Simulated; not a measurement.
A plane-wave DFT run (scalar-relativistic PAW potentials unless the input names others): input and command.

```yaml
crystal:
  lattice:
    - [-4.0427420968, 0.0, 0.0]
    - [-2.0213710484, -3.5011173567, 0.0]
    - [0.0, 0.0, 10.8107318303]
  atoms:
    - { symbol: Al, position: [0.0, 1.0, 0.3405391214] }
    - { symbol: Al, position: [0.0, 1.0, 0.7942887835] }
    - { symbol: Al, position: [0.3333333333, 0.3333333333, 0.1806450466] }
    - { symbol: Al, position: [0.3333333333, 0.3333333333, 0.6343947087] }
    - { symbol: Al, position: [0.6666666667, 0.6666666667, 0.0466835341] }
    - { symbol: Al, position: [0.6666666667, 0.6666666667, 0.5004331962] }
    - { symbol: Ni, position: [0.3333333333, 0.3333333333, 0.8608014454] }
    - { symbol: Ni, position: [0.3333333333, 0.3333333333, 0.4070517833] }
    - { symbol: Ni, position: [0.6666666667, 0.6666666667, 0.2740264595] }
    - { symbol: Ni, position: [0.6666666667, 0.6666666667, 0.7277761216] }
basis:
  ecutwfc: "50 eV"
kpoints:
  mp_grid: { grid: [13, 13, 5] }
hamiltonian:
  xc: pbe
scf:
  occupations: { method: gaussian, width: 0.15 }
  max_iter: 80
output:
  forces: true
  eigenvalues: true
  stress: true
```

```bash
dft run input.yaml --threads 2 --pin off --max-ram 5120MiB --backend cpu --events-out ev --progress --plain --runs-dir out
```

Abridged log:
```
Basis set: ecut = 50 eV, 127 PW (Γ), exchange–correlation on 20×20×50 points (8 copies of the dense FFT grid, shifted against one another)
Bands: 55, of which v1, the nominal top of the filled ones, is band 45 counted from 1 (44 counted from 0)
Symmetry: 6 space group operations
k-points: 91 of 845 (time reversal used)
SCF iter   1: F=—  HF=-24684.163612 eV  |F-HF|=—  |Δ(HF+E_count)|=         —  Δρ=2.18e0  dr2=6.06e3  ethr=1.77e-3  ⟨swp⟩=1.0  Hψ=11224  notcnv=0
SCF iter   2: F=—  HF=-19816.308050 eV  |F-HF|=—  |Δ(HF+E_count)|=    4.87e3  Δρ=1.92e-1  dr2=1.00e2  ethr=1.77e-3  ⟨swp⟩=12.5  Hψ=32974  notcnv=0  defer=288
SCF iter   3: F=—  HF=-19774.306200 eV  |F-HF|=—  |Δ(HF+E_count)|=    4.20e1  Δρ=5.03e-2  dr2=1.11e1  ethr=1.77e-3  ⟨swp⟩=12.0  Hψ=22847  notcnv=0  defer=290
SCF iter   4: F=—  HF=-19770.627052 eV  |F-HF|=—  |Δ(HF+E_count)|=    3.68e0  Δρ=1.86e-2  dr2=1.74e0  ethr=1.77e-3  ⟨swp⟩=7.6  Hψ=14456  notcnv=0  defer=301
SCF iter   5: F=—  HF=-19770.036370 eV  |F-HF|=—  |Δ(HF+E_count)|=   5.91e-1  Δρ=4.01e-3  dr2=6.83e-2  ethr=1.77e-3  ⟨swp⟩=3.2  Hψ=8342  notcnv=0  defer=282
SCF iter   6: F=—  HF=-19770.011481 eV  |F-HF|=—  |Δ(HF+E_count)|=   2.49e-2  Δρ=7.35e-4  dr2=3.35e-3  ethr=7.59e-5  ⟨swp⟩=3.2  Hψ=8522  notcnv=0  defer=271
SCF iter   7: F=—  HF=-19770.010803 eV  |F-HF|=—  |Δ(HF+E_count)|=   6.78e-4  Δρ=1.43e-4  dr2=1.50e-4  ethr=3.72e-6  ⟨swp⟩=3.0  Hψ=9123  notcnv=0  defer=269
SCF iter   8: F=—  HF=-19770.010788 eV  |F-HF|=—  |Δ(HF+E_count)|=   1.49e-5  Δρ=4.55e-5  dr2=1.23e-5  ethr=1.67e-7  ⟨swp⟩=2.8  Hψ=7561  notcnv=0  defer=269
SCF iter   9: F=—  HF=-19769.859177 eV  |F-HF|=—  |Δ(HF+E_count)|=   1.52e-1  Δρ=1.37e-4  dr2=6.10e-5  ethr=1.37e-8  ⟨swp⟩=5.2  Hψ=13781  notcnv=0  defer=269
SCF iter  10: F=—  HF=-19769.859171 eV  |F-HF|=—  |Δ(HF+E_count)|=   5.40e-6  Δρ=1.17e-4  dr2=4.45e-5  ethr=1.37e-8  ⟨swp⟩=1.0  Hψ=4740  notcnv=0  defer=269
SCF iter  11: F=—  HF=-19769.859160 eV  |F-HF|=—  |Δ(HF+E_count)|=   1.08e-5  Δρ=4.49e-5  dr2=6.51e-6  ethr=1.37e-8  ⟨swp⟩=2.1  Hψ=7379  notcnv=0  defer=269
SCF iter  12: F=—  HF=-19769.859159 eV  |F-HF|=—  |Δ(HF+E_count)|=   1.69e-6  Δρ=1.20e-5  dr2=4.40e-7  ethr=7.24e-9  ⟨swp⟩=2.1  Hψ=6534  notcnv=0  defer=269
SCF iter  13: F=-19769.859159 eV  HF=-19769.859159 eV  |F-HF|=2.89e-8  |Δ(HF+E_count)|=   1.33e-7  Δρ=3.23e-6  dr2=3.64e-8  ethr=1.11e-10  ⟨swp⟩=23.0  Hψ=35993  notcnv=0
SCF 1 converged in 13 iterations: F = -19769.859159 eV  dr2 = 3.64e-8
SCF converged after 13 iterations
Free energy (F): -19769.859159 eV
Harris-Foulkes:  -19769.859159 eV  (|F-HF|=2.89e-8)
Internal energy: -19769.832742 eV  (E = F + TS)
E sigma→0 (E₀):  -19769.845950 eV
Entropy (-TS):   -0.026417 eV (-2.642 meV/atom)
Fermi energy:    24.423507 eV
--- Forces (eV/Å), atoms counted from 1 ---
  atom   1  Al     0.00000000     0.00000000     0.36427132
  atom   2  Al     0.00000000     0.00000000     0.12474560
  atom   3  Al     0.00000000     0.00000000   -16.61553019
  atom   4  Al     0.00000000     0.00000000    -5.54912646
  atom   5  Al     0.00000000     0.00000000   -14.61751128
  atom   6  Al     0.00000000     0.00000000     9.04670476
  atom   7  Ni     0.00000000     0.00000000    25.08274421
  atom   8  Ni     0.00000000     0.00000000    12.16774909
  atom   9  Ni     0.00000000     0.00000000    -9.99784520
  atom  10  Ni     0.00000000     0.00000000    -0.02876499
--- Stress (GPa, compression-positive) ---
    -4457.893267       0.000000       0.000000
        0.000000   -4457.893267       0.000000
        0.000000       0.000000   -4473.896620
  P = ⅓ Tr σ = -4463.2277 GPa (-44632.277 kbar)
```

Task: Find the fault.

Result: The fault is a cutoff far too low (basis.ecutwfc: 420 → "50 eV", the first being the value of the sound run). Setting it back cures it. The log, from which this was withheld above, says: «Warning: basis.ecutwfc = 50 eV is below the records' recommended 420 eV, and the density's cutoff is lower with it unless basis.ecutrho_ratio is high enough to keep the records' density cutoff: compare with a run at a higher cutoff» The run converged all the same, with an energy at zero smearing 681.8 eV/atom above the reference's, pressure -4463.23 GPa, largest force 25.083 eV/Å, no gap on the mesh, so convergence alone doesn't show that an input is right. A reference run from the same start on usual settings converged with pressure -4.44 GPa, largest force 1.602 eV/Å, no gap on the mesh.

It took 9.5 s on 2 threads of Arm Neoverse V1 (shared host), peak memory 0.32 GiB.